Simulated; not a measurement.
**NbSb2: the cell at several levels of theory**

An exercise on one series of results from a longer session: the logs are not shown, and one member is left open.

The runs shown are made with an electronic-structure code. PAW datasets, plane waves, zero pressure. The values are computed, spin-unpolarised, and not measurements.

**The system as given**

Space group C2/m (No. 12), monoclinic; a = 10.239 Å, b = 3.632 Å, c = 8.333 Å, β = 120.1° in the conventional setting, 22.35 Å³ an atom. Near Nb stand 8 Sb at 2.84–2.97 Å and 1 Nb at 3.24 Å; near Sb stand 3 Sb at 2.71–3.06 Å and 3 Nb at 2.84–2.85 Å; near Sb stand 5 Nb at 2.91–2.97 Å and 3 Sb at 3.25–3.28 Å.

The structure in full:

```cif
data_structure
_symmetry_space_group_name_H-M 'P 1'
_symmetry_Int_Tables_number 1
_cell_length_a 5.4320
_cell_length_b 5.4320
_cell_length_c 8.3330
_cell_angle_alpha 118.179
_cell_angle_beta 118.179
_cell_angle_gamma 39.060
_cell_volume 134.09
loop_
_atom_site_label
_atom_site_type_symbol
_atom_site_fract_x
_atom_site_fract_y
_atom_site_fract_z
_atom_site_occupancy
Nb1 Nb 0.84300 0.84300 0.30400 1
Nb2 Nb 0.15700 0.15700 0.69600 1
Sb1 Sb 0.14200 0.14200 0.02700 1
Sb2 Sb 0.85800 0.85800 0.97300 1
Sb3 Sb 0.59600 0.59600 0.39300 1
Sb4 Sb 0.40400 0.40400 0.60700 1
```

Set-up of the first run:

Contents of input.yaml:

```yaml
crystal:
  lattice:
    - [5.1195, -1.81595, 0.0]
    - [5.1195, 1.81595, 0.0]
    - [-4.1753136159, 0.0, 7.2114939651]
  atoms:
    - { symbol: Nb, position: [0.843, 0.843, 0.304] }
    - { symbol: Nb, position: [0.157, 0.157, 0.696] }
    - { symbol: Sb, position: [0.142, 0.142, 0.027] }
    - { symbol: Sb, position: [0.858, 0.858, 0.973] }
    - { symbol: Sb, position: [0.596, 0.596, 0.393] }
    - { symbol: Sb, position: [0.404, 0.404, 0.607] }
kpoints:
  mp_grid: { grid: [8, 8, 4] }
hamiltonian:
  xc: pbe
scf:
  occupations: { method: fermi_dirac, width: 0.02 }
relax:
  f_tol: 0.005
  cell: {}
output:
  write_density: true
  write_potential: true
  elf: true
  volumetric_format: npy
```

Run with:

```sh
> dft run input.yaml --threads 2 --pin off --max-ram 18432MiB --backend cpu --events-out ev --progress --plain --runs-dir out
```

Among the steps run: Relaxing with PBE; r2SCAN: cell and atoms; Relaxing with PBEsol; Relaxation with LDA.

One of the session's tables, all rows but one given; the rest of the session is left out.

It belongs to the step «The cells side by side». 

| level | a (Å) | b (Å) | c (Å) | volume (Å³/atom) |
| --- | --- | --- | --- | --- |
| PBE | 10.348 | 3.675 | 8.419 | 23.081 |
| r2SCAN | ? | ? | ? | ? |
| PBEsol | 10.227 | 3.617 | 8.310 | 22.169 |
| LDA | 10.158 | 3.597 | 8.257 | 21.757 |

Estimate the missing values for r2SCAN.

The run gave: a (Å): 10.282; b (Å): 3.679; c (Å): 8.402; volume (Å³/atom): 22.912. In the column «a (Å)» it lies between PBEsol (10.227) and PBE (10.348).

In words: The first relaxation changed the volume by +3.3 % from the start. LDA gives the smallest cell and PBE the largest; they differ by 6.1 % in volume, a mean of 2.0 % in length.

Wall-clock times with 6 atoms in the input: PBE relaxation, 66 s; LDA relaxation, 68 s; PBEsol relaxation, 69 s; r2SCAN relaxation, 1.7 min. They ran on 2 threads of AMD EPYC 7R13 (Zen 3). This isn't a like-for-like benchmark. The hosts were shared, so the times are rough. The program was a development build.
